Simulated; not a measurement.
A plane-wave DFT run (scalar-relativistic PAW potentials unless the input names others): input and command.

```yaml
crystal:
  lattice:
    - [3.4740320748, 0.0, 0.0]
    - [-1.7370160373, 3.0086000303, 0.0]
    - [0.0, 0.0, 6.461665903]
  atoms:
    - { symbol: Hf, position: [0.66666667, 0.33333333, 0.9748061363] }
    - { symbol: Se, position: [0.0, 0.0, 0.2510958732] }
    - { symbol: S, position: [0.33333333, 0.66666667, 0.7740979905] }
basis:
  ecutwfc: 420
kpoints:
  mp_grid: { grid: [9, 9, 6] }
hamiltonian:
  xc: pbe
scf:
  occupations: { method: fermi_dirac, width: 0.3 }
  n_extra_bands: 0
  max_iter: 100
output:
  forces: true
  eigenvalues: true
  stress: true
```

```bash
dft run input.yaml --threads 1 --pin off --max-ram 1331MiB --backend cpu --events-out ev --progress --plain --runs-dir out
```

**Question.** What will the program do with this input?

**Answer.** The program refuses it, because of too few bands (scf.n_extra_bands: not typed → 0). Also changed, but not at fault: scf.occupations: {"method": "gaussian", "width": 0.02} → {"method": "fermi_dirac", "width": 0.3}. With the sound run's settings it is accepted.

Abridged log:
```
Error: inconsistent input (scf.n_extra_bands, scf.occupations.method): n_bands = 24 leaves no empty band above the 24 bands per channel that the deck's 48 electrons occupy, and the occupations search for the Fermi level (a smearing at a finite width, or tetrahedra): a level found among occupied bands alone can fill a metal as an insulator; raise scf.n_extra_bands until at least 25 bands are solved (omitted, it auto-derives to 31) (see scf.n_extra_bands in the input reference)
```